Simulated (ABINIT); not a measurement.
# EuO (Fm-3m) in ABINIT: reference runs, part 2 of 2

ABINIT 10.8.3 (patched build). Earlier steps stand in the parts before.

### Step 3. Equation of state, PBEsol, collinear spin, ferromagnetic start

The input, run.abi:

```
ndtset 7
scalecart1 3*0.9795861087
scalecart2 3*0.9864848297
scalecart3 3*0.9932883884
scalecart4 3*1.0000000000
scalecart5 3*1.0066227096
scalecart6 3*1.0131594038
scalecart7 3*1.0196128224

pp_dirpath "./"
pseudos "Eu.GGA_PBE-JTH.xml, O.GGA_PBE-JTH.xml"

acell 3*1.0 Angstrom
rprim
     0.0000000000     2.5719500000     2.5719500000
     2.5719500000     0.0000000000     2.5719500000
     2.5719500000     2.5719500000     0.0000000000
ntypat 2
znucl 63 8
natom 2
typat 1 2
xred
     0.0000000000     0.0000000000     0.0000000000
     0.5000000000     0.5000000000     0.5000000000

ecut 23.0
pawecutdg 45.0
pawxcdev 0

kptopt 1
ngkpt 9 9 9
nshiftk 1
shiftk 0.0 0.0 0.0

ixc -116133

nband 21
occopt 3
tsmear 0.05 eV

nsppol 2
spinat
     0.0000000000     0.0000000000     7.0000000000
     0.0000000000     0.0000000000     0.0000000000

nstep 100
tolvrs 1.0e-9

iomode 3
prtwf 0
prtden 0
prteig 0
prtebands 0
```

Potentials or basis: JTH PAW PBE v2.0.

Run with:

```
$ mpirun --bind-to none -np 4 abinit run.abi > log 2>&1
```

run.abo:

```text
.Version 10.8.3 of ABINIT
 DATASET    1 : space group Fm -3 m (#225); Bravais cF (face-center cubic)
================================================================================
 Values of the parameters that define the memory need for DATASET  1.
     intxc =       0    ionmov =       0      iscf =      17    lmnmax =      32
     lnmax =       8     mgfft =      30  mpssoang =       4    mqgrid =    3001
     natom =       2  nloc_mem =       2    nspden =       2   nspinor =       1
    nsppol =       2      nsym =      48    n1xccc =       1    ntypat =       2
    occopt =       3   xclevel =       2
       mpw =        1153          nfft =       27000          nkpt =          35
Pmy_natom=         1
 PAW method is used; the additional fine FFT grid is defined by:
   mgfftf=        45    nfftf =     91125
================================================================================
================================================================================
[... 77 lines left out ...]
================================================================================
 Values of the parameters that define the memory need for DATASET  7.
     intxc =       0    ionmov =       0      iscf =      17    lmnmax =      32
     lnmax =       8     mgfft =      32  mpssoang =       4    mqgrid =    3001
     natom =       2  nloc_mem =       2    nspden =       2   nspinor =       1
    nsppol =       2      nsym =      48    n1xccc =       1    ntypat =       2
    occopt =       3   xclevel =       2
       mpw =        1299          nfft =       32768          nkpt =          35
Pmy_natom=         1
 PAW method is used; the additional fine FFT grid is defined by:
   mgfftf=        45    nfftf =     91125
================================================================================
================================================================================

--------------------------------------------------------------------------------
------------- Echo of variables that govern the present computation ------------
--------------------------------------------------------------------------------
 -outvars: echo values of preprocessed input variables --------
            acell      1.8897261259E+00  1.8897261259E+00  1.8897261259E+00 Bohr
              amu      1.51965000E+02  1.59994000E+01
             ecut      2.30000000E+01 Hartree
              ixc     -116133
           jdtset        1    2    3    4    5    6    7
         kptrlatt        9    0    0      0    9    0      0    0    9
[... 1115 lines left out ...]
- [  4.8924693,   4.8924693,   0.0000000, ]
lattice_lengths: [   6.91900,    6.91900,    6.91900, ]
lattice_angles: [ 60.000,  60.000,  60.000, ] # degrees, (23, 13, 12)
lattice_volume:   2.3421480E+02
convergence: {deltae: -6.162E-02, res2:  9.896E-01, residm:  2.513E-03, diffor: null, }
etotal    :  -1.12568795E+02
entropy   :   0.00000000E+00
fermie    :   1.89892583E-01
cartesian_stress_tensor: # hartree/bohr^3
- [ -1.17890033E-03,   0.00000000E+00,   0.00000000E+00, ]
[... 586 lines left out ...]
-Cartesian components of stress tensor (GPa)         [Pressure= -2.1075E+01 GPa]
- sigma(1 1)=  2.10754603E+01  sigma(3 2)=  0.00000000E+00
- sigma(2 2)=  2.10754603E+01  sigma(3 1)=  0.00000000E+00
- sigma(3 3)=  2.10754603E+01  sigma(2 1)=  0.00000000E+00

== END DATASET(S) ==============================================================
================================================================================

 -outvars: echo values of variables after computation  --------
            acell      1.8897261259E+00  1.8897261259E+00  1.8897261259E+00 Bohr
           etotal1    -1.1250494957E+02
           etotal2    -1.1250336737E+02
           etotal3    -1.1248576903E+02
           etotal4    -1.1248330896E+02
           etotal5    -1.1256879489E+02
           etotal6    -1.1247790567E+02
           etotal7    -1.1243288449E+02
            fcart1    -0.0000000000E+00 -0.0000000000E+00 -0.0000000000E+00
                      -0.0000000000E+00 -0.0000000000E+00 -0.0000000000E+00
            fcart2    -0.0000000000E+00 -0.0000000000E+00 -0.0000000000E+00
                      -0.0000000000E+00 -0.0000000000E+00 -0.0000000000E+00
            fcart3    -0.0000000000E+00 -0.0000000000E+00 -0.0000000000E+00
                      -0.0000000000E+00 -0.0000000000E+00 -0.0000000000E+00
            fcart4    -0.0000000000E+00 -0.0000000000E+00 -0.0000000000E+00
                      -0.0000000000E+00 -0.0000000000E+00 -0.0000000000E+00
            fcart5    -0.0000000000E+00 -0.0000000000E+00 -0.0000000000E+00
                      -0.0000000000E+00 -0.0000000000E+00 -0.0000000000E+00
[... 38 lines left out ...]
                       0.0000000000E+00  0.0000000000E+00  0.0000000000E+00
           xangst1     0.0000000000E+00  0.0000000000E+00  0.0000000000E+00
                       2.5194464923E+00  2.5194464923E+00  2.5194464923E+00
           xangst2     0.0000000000E+00  0.0000000000E+00  0.0000000000E+00
                       2.5371896577E+00  2.5371896577E+00  2.5371896577E+00
           xangst3     0.0000000000E+00  0.0000000000E+00  0.0000000000E+00
                       2.5546880705E+00  2.5546880705E+00  2.5546880705E+00
           xangst4     0.0000000000E+00  0.0000000000E+00  0.0000000000E+00
                       2.5719500000E+00  2.5719500000E+00  2.5719500000E+00
           xangst5     0.0000000000E+00  0.0000000000E+00  0.0000000000E+00
                       2.5889832780E+00  2.5889832780E+00  2.5889832780E+00
           xangst6     0.0000000000E+00  0.0000000000E+00  0.0000000000E+00
                       2.6057953286E+00  2.6057953286E+00  2.6057953286E+00
           xangst7     0.0000000000E+00  0.0000000000E+00  0.0000000000E+00
                       2.6223931986E+00  2.6223931986E+00  2.6223931986E+00
             xred      0.0000000000E+00  0.0000000000E+00  0.0000000000E+00
                       5.0000000000E-01  5.0000000000E-01  5.0000000000E-01
 Calculation completed.
```

Hardware: 4 MPI ranks of Intel Xeon 6975P-C (Granite Rapids), shared host.

Energy against volume, from the lowest point:
```tsv
volume (Å³/atom)	energy (meV/atom)
15.992	868.66
16.333	890.19
16.673	1129.62
17.013	1163.10
17.354	0.00
17.694	1236.61
18.034	1849.16
```

Caveat: the PAW data sets were made with another functional, which shifts forces and pressure a little; spin-orbit coupling is left out, which moves the levels of the heavy elements; without U or exact exchange the f levels are misplaced, which can close gaps and shift moments and volumes. The state reached can hang on the start; a lower one may exist.

### Step 4. Comparison with measurements

Step 2. The gap isn't set beside the deposited one, since this odd mesh misses points on the zone boundary.
